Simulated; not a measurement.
Runs of the program on ZnF2. It takes space group P4_2/mnm (No. 136, tetragonal). Conventional cell: a = 4.705 Å, b = 4.705 Å, c = 3.134 Å, α = 90.00°, β = 90.00°, γ = 90.00°. Around Zn (site symmetry mmm) lie 6 F at 2.01 to 2.05 Å. F (site symmetry m2m) has 3 Zn at 2.01 to 2.05 Å as nearest neighbours.

```tsv
task	level	cell	cutoff (eV)	points for each segment of the path	gap on the mesh (eV)	pressure (GPa)	relaxed volume (Å³/atom)	largest force (eV/Å)
band structure	r2SCAN	as given	500	14	4.25	-0.4	-	(c)
band structure	PBE	as given	420	14	3.55	(b)	-	0.02
band structure	LDA	as given	420	14	3.34	-5.7	-	0.11
relaxation of cell and atoms	LDA	relaxed	420	-	3.45	0.0	(d)	-
relaxation of cell and atoms	PBE	relaxed	420	-	(a)	0.0	12.19	-
band structure	PBEsol	as given	420	14	3.41	0.2	-	0.07
```

Alike in all rows: potentials or basis built-in PAW; no spin polarisation; k mesh 6 × 6 × 9; smearing fermi-dirac 0.05 eV.

**Question.** Estimate the missing entries.

**Answer.** (a) 3.53; (b) 5.9; (c) 0.05; (d) 11.04.

Caveats: the PAW data sets come from PBE, with cores solved anew for the run's functional, which leaves a small shift of forces and pressure (some runs); odd divisions of the mesh miss points on the zone boundary, where band edges often lie, so the gap on the mesh can be too wide (some runs); the plane-wave basis is chosen anew once the cell has moved, so the energies of steps on either side of that aren't comparable (some runs).

A k mesh can miss the band edges.

Wall times with 6 atoms in the input: PBE band structure, 8.6 s; LDA band structure, 11 s; PBEsol band structure, 12 s; r2SCAN band structure, 18 s; LDA cell relaxation, 33 s; PBE cell relaxation, 39 s. They ran on 2 threads of Intel Xeon at 2.7 GHz. Launch command: `dft run input.yaml --threads 2 --pin off --max-ram 5632MiB --backend cpu --events-out ev --progress --plain --runs-dir out`. This isn't a like-for-like benchmark. The hosts were shared, and the program was a development build.
